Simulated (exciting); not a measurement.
# SnS2 (Berndtite-2T) (P-3m1) in exciting: further runs, part 2 of 2

exciting sodium. The steps go on from the part before.

## Step 3: Optical spectrum, LDA-PZ

run_exciting.py

```python
import subprocess
import xml.etree.ElementTree as ET
from ase.io import read
from ase.units import Bohr

atoms = read("SnS2.cif")
rmt = {'Sn': 2.3, 'S': 1.9}  # bohr
tasks = """
<groundstate do="fromscratch" ngridk="4 4 3" rgkmax="6.5" gmaxvr="14" lmaxapw="10" lmaxmat="10" lmaxvr="8" xctype="LDA_PZ" stype="Fermi Dirac" swidth="0.00499791" nempty="34" ValenceRelativity="iora*" epsengy="1e-05" epspot="1e-05" maxscl="60" outputlevel="normal" vkloff="0 0 0.5"/>
<properties>
  <momentummatrix/>
  <dielmat intraband="false" scissor="0.036749" wmax="1" wgrid="200" swidth="0.01" tevout="true">
    <epscomp>1 1</epscomp>
    <epscomp>2 2</epscomp>
    <epscomp>3 3</epscomp>
  </dielmat>
</properties>
"""

root = ET.Element("input")
ET.SubElement(root, "title").text = "SnS2"
structure = ET.SubElement(root, "structure", speciespath="./", tshift="false")
crystal = ET.SubElement(structure, "crystal", scale="1.0")
for vector in atoms.cell / Bohr:
    ET.SubElement(crystal, "basevect").text = " ".join(f"{x:.12f}" for x in vector)
symbols = atoms.get_chemical_symbols()
for element in dict.fromkeys(symbols):
    species = ET.SubElement(structure, "species", speciesfile=element + ".xml", rmt=str(rmt[element]))
    for symbol, position in zip(symbols, atoms.get_scaled_positions(wrap=False)):
        if symbol == element:
            ET.SubElement(species, "atom", coord=" ".join(f"{x:.12f}" for x in position))
root.extend(ET.fromstring("<tasks>" + tasks + "</tasks>"))
ET.indent(root)
ET.ElementTree(root).write("input.xml")
subprocess.run(["exciting_smp"], check=True)
```

SnS2.cif

```cif
data_SnS2
_cell_length_a 3.63900000
_cell_length_b 3.63900000
_cell_length_c 5.86800000
_cell_angle_alpha 90.00000000
_cell_angle_beta 90.00000000
_cell_angle_gamma 120.00000000
_space_group_name_H-M_alt 'P1'
_space_group_name_Hall 'P 1'
_space_group_IT_number 1
loop_
_space_group_symop_operation_xyz
'x,y,z'
loop_
_atom_site_label
_atom_site_type_symbol
_atom_site_symmetry_multiplicity
_atom_site_Wyckoff_symbol
_atom_site_fract_x
_atom_site_fract_y
_atom_site_fract_z
_atom_site_occupancy
Sn1 Sn 1 a 0.0000000000 0.0000000000 0.0000000000 1
S1 S 1 a 0.6666666667 0.3333333333 0.7500000000 1
S2 S 1 a 0.3333333333 0.6666666667 0.2500000000 1
```

Potentials or basis: all-electron LAPW+lo, shipped species files, valence relativity iora*.

Started as:

```console
$ OMP_NUM_THREADS=1 python run_exciting.py
```

The program printed:

```text
================================================================================
EXCITING SODIUM started
[... 10 lines left out ...]

 Lattice vectors (cartesian) :
      6.8767133719      0.0000000000      0.0000000000
     -3.4383566860      5.9554084746      0.0000000000
      0.0000000000      0.0000000000     11.0889129064

 Reciprocal lattice vectors (cartesian) :
      0.9136901551      0.5275192570     -0.0000000000
      0.0000000000      1.0550385140      0.0000000000
      0.0000000000     -0.0000000000      0.5666186902

 Unit cell volume                           :     454.1313149219
 Brillouin zone volume                      :       0.5462081237

 Species :    1 (Sn)
     parameters loaded from                 :    Sn.xml
     name                                   :    tin
     nuclear charge                         :     -50.00000000
     electronic charge                      :      50.00000000
     atomic mass                            :  216395.09200000
     muffin-tin radius                      :       2.30000000
     # of radial points in muffin-tin       :     400

     atomic positions (lattice) :
       1 :   0.00000000  0.00000000  0.00000000

 Species :    2 (S)
     parameters loaded from                 :    S.xml
     name                                   :    sulphur
     nuclear charge                         :     -16.00000000
     electronic charge                      :      16.00000000
     atomic mass                            :   58452.74216000
     muffin-tin radius                      :       1.90000000
     # of radial points in muffin-tin       :     300

     atomic positions (lattice) :
       1 :   0.66666667  0.33333333  0.75000000
       2 :   0.33333333  0.66666667  0.25000000

 Total number of atoms per unit cell        :       3

 Spin treatment                             :    spin-unpolarised

 Number of Bravais lattice symmetries       :      24
 Number of crystal symmetries               :      12

 k-point grid                               :       4    4    3
 k-point offset :       0.000000  0.000000  0.500000
 Total number of k-points                   :       9
 k-point set is reduced with crystal symmetries

 R^MT_min * |G+k|_max (rgkmax)              :       6.50000000
 Species with R^MT_min                      :       2 (S)
 Maximum |G+k| for APW functions            :       3.42105263
 Maximum |G| for potential and density      :      14.00000000

 G-vector grid sizes                        :      32    32    50
 Total number of G-vectors                  :   21049

 Maximum angular momentum used for
     APW functions                          :      10
     computing H and O matrix elements      :      10
     potential and density                  :       8
     inner part of muffin-tin               :       2

 Total nuclear charge                       :     -82.00000000
 Total electronic charge                    :      82.00000000
 Total core charge                          :      50.00000000
 Total valence charge                       :      32.00000000

 Number of empty states                     :      34
 Total number of valence states             :      51

 Maximum Hamiltonian size                   :     337
 Maximum number of plane-waves              :     312
 Total number of local-orbitals             :      25

 Exchange-correlation type                  :       2
     Perdew-Zunger, Phys. Rev. B 23, 5048 (1981)

 Smearing scheme                            :    Fermi-Dirac
 Smearing width                             :       0.00499791

 Using multisecant Broyden potential mixing
[... 16 lines left out ...]
+ SCF iteration number :    1                                                  +
++++++++++++++++++++++++++++++++++++++++++++++++++++++++++++++++++++++++++++++++
 Total energy                               :     -6963.67998904
 _______________________________________________________________
 Fermi energy                               :         0.17103778
 Kinetic energy                             :      7301.45389747
 Coulomb energy                             :    -14056.29331672
 Exchange energy                            :      -201.55556235
 Correlation energy                         :        -7.28500744
[... 347 lines left out ...]
 Electron charges :
     core                                   :        50.00000000
     core leakage                           :         0.00145183
     valence                                :        32.00000000
     interstitial                           :         7.58563913
     charge in muffin-tin spheres :
                  atom     1    Sn          :        47.34665761
                  atom     2     S          :        13.53385163
                  atom     3     S          :        13.53385163
     total charge in muffin-tins            :        74.41436087
     total charge                           :        82.00000000

 RMS change in effective potential (target) :  0.507672E-08  ( 0.100000E-04)
 Absolute change in total energy   (target) :  0.399510E-05  ( 0.100000E-04)
 Charge distance                   (target) :  0.245731E-08  ( 0.100000E-04)

++++++++++++++++++++++++++++++++++++++++++++++++++++++++++++++++++++++++++++++++
| Convergency criteria checked for the last 2 iterations                       +
| Convergence targets achieved. Performing final SCF iteration                 +
++++++++++++++++++++++++++++++++++++++++++++++++++++++++++++++++++++++++++++++++
 Total energy                               :     -6969.81003227
 _______________________________________________________________
 Fermi energy                               :         0.17642564
 Kinetic energy                             :      7296.38403563
 Coulomb energy                             :    -14057.36049896
 Exchange energy                            :      -201.55038774
 Correlation energy                         :        -7.28318120

 DOS at Fermi energy (states/Ha/cell)       :         0.81320016

 Electron charges :
     core                                   :        50.00000000
     core leakage                           :         0.00145183
     valence                                :        32.00000000
     interstitial                           :         7.58563913
     charge in muffin-tin spheres :
                  atom     1    Sn          :        47.34665762
                  atom     2     S          :        13.53385162
                  atom     3     S          :        13.53385162
     total charge in muffin-tins            :        74.41436087
     total charge                           :        82.00000000

++++++++++++++++++++++++++++++++++++++++++++++++++++++++++++++++++++++++++++++++
[... 12 lines left out ...]
| EXCITING SODIUM stopped                                                      =
================================================================================
```

stdout:

```text
Info(writepmat):
  Momentum matrix elements written to file PMAT.OUT

Info(dielmat):
  Optical conductivity tensor written to SIGMA_11.OUT
  Dielectric tensor written to EPSILON_11.OUT
  Electron energy loss spectrum written to LOSS_11.OUT
  Output energy is in eV

  Optical conductivity tensor written to SIGMA_22.OUT
  Dielectric tensor written to EPSILON_22.OUT
  Electron energy loss spectrum written to LOSS_22.OUT
  Output energy is in eV

  Optical conductivity tensor written to SIGMA_33.OUT
  Dielectric tensor written to EPSILON_33.OUT
  Electron energy loss spectrum written to LOSS_33.OUT
  Output energy is in eV
```

What came out:

```
All electrons inside the program's atomic spheres : Sn 47.35; S 13.53 (radii Sn 2.3, S 1.9 bohr)
```

Levels at points of the mesh, in eV from the Fermi level:
```tsv
k point	band 14	band 15	band 16	band 17	band 18	band 19
(0.00, 0.00, 0.50)	-1.42	-0.89	-0.89	2.29	2.84	4.34
(0.50, 0.00, 0.50)	-2.52	-1.44	-1.33	0.67	3.80	4.67
```

Dielectric function (mean over the directions given):
```csv
energy (eV),real part,imaginary part
0.27,9.02,0.04
0.68,9.14,0.12
1.22,9.48,0.24
1.77,10.11,0.43
2.18,10.89,0.74
2.72,12.21,2.16
3.27,13.82,3.94
3.67,13.73,8.20
4.22,10.86,6.78
4.76,13.10,14.39
5.17,4.76,13.08
5.71,3.48,15.45
6.26,0.72,12.40
6.80,-1.09,10.31
7.21,-3.12,11.23
7.76,-4.15,6.02
8.30,-2.47,4.83
8.71,-2.01,5.22
9.25,-2.03,3.76
9.80,-1.85,4.68
10.20,-2.38,3.80
10.75,-2.26,3.25
11.29,-2.27,2.61
11.70,-2.28,2.24
12.25,-1.55,1.89
12.79,-1.84,1.70
13.33,-1.37,1.17
13.74,-1.26,1.23
14.29,-1.08,1.13
14.83,-1.10,1.03
15.24,-1.08,0.88
15.78,-0.96,0.60
16.33,-0.66,0.41
16.73,-0.50,0.46
17.28,-0.44,0.42
17.82,-0.34,0.34
18.23,-0.24,0.30
18.78,-0.15,0.33
19.32,-0.10,0.26
19.86,-0.01,0.25
```

Caveat: the k mesh is coarse (spacing up to 0.50 Å⁻¹), so the values aren't converged; the scissor shift is a trial value, not fitted to this crystal; spectra need much finer meshes, so this one isn't converged; independent-particle spectra lack excitons.

## Step 4: Density of states, LDA, spin-orbit coupling, no magnetisation

input.xml

```xml
<input>
  <title>SnS2</title>
  <structure speciespath="./" tshift="false">
    <crystal scale="1.88972612463">
      <basevect>3.639000000000 0.000000000000 0.000000000000</basevect>
      <basevect>-1.819500000000 3.151466444400 0.000000000000</basevect>
      <basevect>0.000000000000 0.000000000000 5.868000000000</basevect>
    </crystal>
    <species speciesfile="Sn.xml" rmt="2.3">
      <atom coord="0.000000000000 0.000000000000 0.000000000000"/>
    </species>
    <species speciesfile="S.xml" rmt="1.9">
      <atom coord="0.666666666700 0.333333333300 0.750000000000"/>
      <atom coord="0.333333333300 0.666666666700 0.250000000000"/>
    </species>
  </structure>
  <groundstate do="fromscratch" ngridk="4 4 3" rgkmax="6.5" gmaxvr="14" lmaxapw="9" lmaxmat="9" lmaxvr="8" xctype="LDA_PW" stype="Fermi Dirac" swidth="0.00367493" nempty="24" ValenceRelativity="iora*" epsengy="1e-05" epspot="1e-05" maxscl="60" outputlevel="normal">
    <spin spinorb="true"/>
  </groundstate>
  <properties>
    <dos nwdos="400" winddos="-0.8 0.6" inttype="tetra" ngrdos="100" nsmdos="2" lmirep="true"/>
  </properties>
</input>
```

Started as:

```console
$ OMP_NUM_THREADS=1 exciting_smp
```

Hardware: 1 thread of Arm Neoverse V1, shared host.

The run converged. Its results:

```
Band gap on the k mesh                            : 1.23 eV, indirect (least direct gap 1.70 eV)
All electrons inside the program's atomic spheres : Sn 47.35; S 13.54 (radii Sn 2.3, S 1.9 bohr)
```

Levels at points of the mesh, in eV from the valence-band top:
```tsv
k point	band 30	band 31	band 32	band 33	band 34	band 35
(0.00, 0.00, 0.00)	-0.36	0.00	0.00	1.70	1.70	3.39
(0.50, 0.00, 0.00)	-1.12	-0.31	-0.31	1.55	1.55	4.23
```

States per cell in windows of 1 eV (zero at the valence-band top; states under -8 eV left out):
```tsv
from (eV)	total	S2 p	S3 p	Sn1 p	Sn1 s	S2 s	S3 s
-8.0	0.46	0.03	0.03	0.00	0.16	0.02	0.02
-7.0	0.93	0.06	0.06	0.00	0.30	0.05	0.05
-6.0	0.62	0.04	0.04	0.00	0.15	0.06	0.06
-5.0	1.16	0.17	0.17	0.12	0.00	0.01	0.01
-4.0	1.40	0.21	0.21	0.14	0.00	0.02	0.02
-3.0	2.45	0.44	0.44	0.22	0.00	0.02	0.02
-2.0	1.89	0.41	0.41	0.09	0.01	0.01	0.01
-1.0	3.65	0.95	0.95	0.03	0.00	0.01	0.01
0.0	0.04	0.01	0.01	0.00	0.00	0.00	0.00
1.0	0.53	0.07	0.07	0.01	0.11	0.00	0.00
2.0	1.45	0.23	0.23	0.03	0.31	0.01	0.01
3.0	0.11	0.00	0.00	0.02	0.00	0.01	0.01
4.0	1.35	0.07	0.07	0.22	0.01	0.05	0.05
5.0	1.70	0.13	0.13	0.35	0.00	0.02	0.02
6.0	3.31	0.29	0.29	0.57	0.01	0.02	0.02
7.0	1.68	0.09	0.09	0.12	0.01	0.01	0.01
```

Caveat: the k mesh is coarse (spacing up to 0.50 Å⁻¹), so the values aren't converged; total energies with spin-orbit coupling aren't reliable in this program, so none is listed and the log's shouldn't be used; the tetrahedron DOS on this energy grid can lose part of the weight of narrow d or f bands; an odd mesh through Γ misses points on the zone boundary, where band edges often lie.

## Step 5: The reference run

An earlier run on the cell as given: functional PBE; potentials or basis all-electron LAPW+lo, shipped species files, valence relativity iora*; rgkmax 7.5; k mesh 8 × 8 × 5; occupations fermi-dirac, width 0.05 eV; no spin polarisation.

- Largest force: 0.258 eV/Å
- Band gap on the k mesh: 1.47 eV, indirect (least direct gap 1.95 eV)
- All electrons inside the program's atomic spheres: Sn 47.32; S 13.55 (radii Sn 2.3, S 1.9 bohr)

## Step 6: The runs side by side

```csv
task,level,spin,k mesh,smearing,outputlevel,top of the spectrum (Ha),broadening (Ha),scissor shift (eV),lmaxapw (and lmaxmat),rgkmax,other keys,mesh quality,gap on the mesh (eV)
optical spectrum,LDA-PZ,off,"4 × 4 × 3, shifted",fermi-dirac 0.136 eV,normal,1 Ha,0.01 Ha,1 eV,10,6.5,-,coarse,-
density of states,LDA,"SOC, no magnetisation",4 × 4 × 3,fermi-dirac 0.1 eV,normal,-,-,-,9,6.5,lmaxapw = 9; lmaxmat = 9,coarse,1.23
single point,PBE,off,8 × 8 × 5,fermi-dirac 0.05 eV,-,-,-,-,10,7.5,-,not flagged,1.47
```

Alike in all rows: potentials or basis all-electron LAPW+lo, shipped species files, valence relativity iora*; cell as given.

Caveats: some runs use coarse meshes; an odd mesh through Γ misses points on the zone boundary, where band edges often lie (some runs); the scissor shift is a trial value, not fitted to this crystal (some runs); spectra need much finer meshes, so this one isn't converged (some runs); independent-particle spectra lack excitons (some runs); the tetrahedron DOS on this energy grid can lose part of the weight of narrow d or f bands (some runs); spin-orbit coupling is left out, which moves the levels of the heavy elements (some runs).

Compare energies only between runs with the same functional and basis.
